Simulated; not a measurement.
NbC (Fm-3m), two-dimensional strain map

Level of theory: DFT LDA, scalar-relativistic, plane waves, PAW. Cutoff 420 eV, Γ-centred 18×18×18 k-points, Gaussian smearing of 0.15 eV. No spin polarisation. Energies are free energies at this smearing, counted from the undisturbed cell; pressure is positive in compression.

Zero of the scan (as given, not relaxed at this level; it stands at 6.4 GPa):

```xyz
2
Lattice="0.0000 2.2000 2.2000 2.2000 0.0000 2.2000 2.2000 2.2000 0.0000" Properties=species:S:1:pos:R:3 pbc="T T T"
Nb    0.0000    0.0000    0.0000
C     2.2000    2.2000    2.2000
```

The cell is strained by p along both x and y and by q along z, fractional coordinates fixed. Points are written (p, q).

Energy above the undisturbed cell in meV/atom (a dash: not computed):

| p \ q | -0.030 | -0.015 | 0.000 | 0.015 | 0.030 |
| --- | --- | --- | --- | --- | --- |
| -0.030 | 143.4 | 108.1 | 87.3 | 78.9 | 81.1 |
| -0.015 | 75.0 | – | 27.4 | – | 28.6 |
| 0.000 | 39.1 | – | 0.0 | – | 8.7 |
| 0.030 | 47.6 | – | 24.7 | – | 48.9 |

Pressure in GPa:

```
 p \ q  -0.030  -0.015  0.000  0.015  0.030
-0.030    45.9    38.5   31.9   26.2   21.1
-0.015    31.3       –   18.1      –    8.0
 0.000    18.7       –    6.4      –   -3.0
 0.030    -0.9       –  -11.9      –  -20.2
```

Timing: 14 of the runs behind this (LDA single point; inputs of 2 atoms) needed 5.5 to 13 s of wall time each (median 12 s), on one thread (processor not recorded). Launch command: `dft run input.yaml --threads 1 --pin off --max-ram 1228MiB --backend cpu --events-out ev --progress --plain --runs-dir out`. The program was a development build.
